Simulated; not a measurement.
## KCl: the effect of target pressure

KCl:

```
K Cl
1.0
     3.83920    0.00000    0.00000
     0.00000    3.83920    0.00000
     0.00000    0.00000    3.83920
K Cl
1 1
Direct
  0.00000 0.00000 0.00000
  0.50000 0.50000 0.50000
```

Measurements of this composition are mostly on another form, of space group No. 225.

Alike in all runs:

```yaml
Program: an electronic-structure code
Task: relaxation of cell and atoms
Functional: PBEsol
Potentials_or_basis: all-electron LAPW, scalar-relativistic
Basis_error_allowed: 0.001 eV/atom
k_mesh: 7 × 7 × 7
Occupations: fermi-dirac, width 0.05 eV
Spin: no spin polarisation
```

Each run relaxes the cell or the atoms first.

| target pressure | relaxed volume (Å³/atom) | gap on the mesh (eV) |
| --- | --- | --- |
| 0 GPa | 26.11 | 4.99 |
| 5 GPa | ? | ? |
| 10 GPa | 20.38 | 5.87 |
| 20 GPa | 18.07 | 5.48 |
| 30 GPa | 16.62 | 5.16 |

Question: What does the run with target pressure 5 GPa give?

Answer: Relaxed volume 22.36 Å³/atom; gap on the mesh 5.80 eV.

Worked out: In Murnaghan's law V^(-B') rises as a straight line in P. The other rows fit best with B' = 4.0, V0 = 26.14 Å³/atom and B0 = 24 GPa, which gives 22.41 Å³/atom at 5 GPa, against the run's 22.36. The gap on the mesh follows no smooth curve through the other rows.

Caveats: an odd mesh through Γ misses points on the zone boundary, where band edges often lie; the volume moved by over 15 % (some runs).

Time and hardware: 5 timed runs behind this (PBEsol cell relaxation; inputs of 2 atoms) took 11 to 14 s of wall time each (median 11 s), on one thread of Arm Neoverse V1. Launch command: `dft run input.yaml --threads 1 --pin off --max-ram 3072MiB --backend cpu --events-out ev --progress --plain --runs-dir out`. The hosts were shared, and the program was a development build.
